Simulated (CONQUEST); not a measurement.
The system is HfB2.

```
Hf B
1.0
     3.14000    0.00000    0.00000
     0.00000    3.48000    0.00000
     0.00000    0.00000    5.43864
Hf B
2 4
Direct
  0.00000 0.00000 0.00000
  0.50000 0.00000 0.50000
  0.00000 0.50000 0.33333
  0.50000 0.50000 0.83333
  0.00000 0.50000 0.66667
  0.50000 0.50000 0.16667
```

* Program: CONQUEST 1.3
* Task: single point
* Functional: PBE
* Potentials or basis: PseudoDojo NC PBE, DZP, grid cutoff 120 Ha
* k mesh: 9 × 8 × 5
* Occupations: fermi-dirac, width 0.05 eV
* Spin: no spin polarisation

On this cell: pressure 2.5 GPa; largest force under 0.003 eV/Å; band gap on the k mesh none (metal or under the smearing width).

The same run follows on a disturbed copy (atoms moved at random, drawn with an rms of 0.05 Å):

```
Hf B
1.0
     3.14000    0.00000    0.00000
     0.00000    3.48000    0.00000
     0.00000    0.00000    5.43864
Hf B
2 4
Cartesian
  1.5517 3.4697 2.7304
  3.1217 3.4697 0.0111
  0.0213 1.7097 1.8315
  1.5913 1.7097 4.5508
  0.0516 1.6862 3.5824
  1.6216 1.6862 0.8631
```

**Question.** What does the disturbed cell give?

**Answer.** The energy (extrapolated to zero smearing) moves by +22.8 meV/atom; pressure 3.5 GPa; largest force 1.363 eV/Å; band gap on the k mesh none (metal or under the smearing width).

Forces on the atoms (eV/Å):
```
Hf   0.800 -0.497 -0.334
Hf   0.800 -0.497 -0.334
B   -0.044  0.119 -0.736
B   -0.044  0.119 -0.736
B   -0.756  0.384  1.068
B   -0.756  0.384  1.068
```

Stress tensor (GPa, compression positive):
```
 4.02 -0.41 -0.40
-0.41  2.50  0.23
-0.40  0.23  3.92
```

Caveats: the box holds several primitive cells, so bands are folded and the points are those of the box's own zone; the basis of atomic orbitals isn't converged, which shifts pressures, moduli and gaps.

Time and hardware: of two timed runs behind this (PBE single point), the shorter took 3.1 min of wall time and the longer 3.2 min, on one thread of Intel Xeon Platinum 8488C (Sapphire Rapids). Launch command: `Conquest`. The hosts were shared with other jobs, which can slow a run.
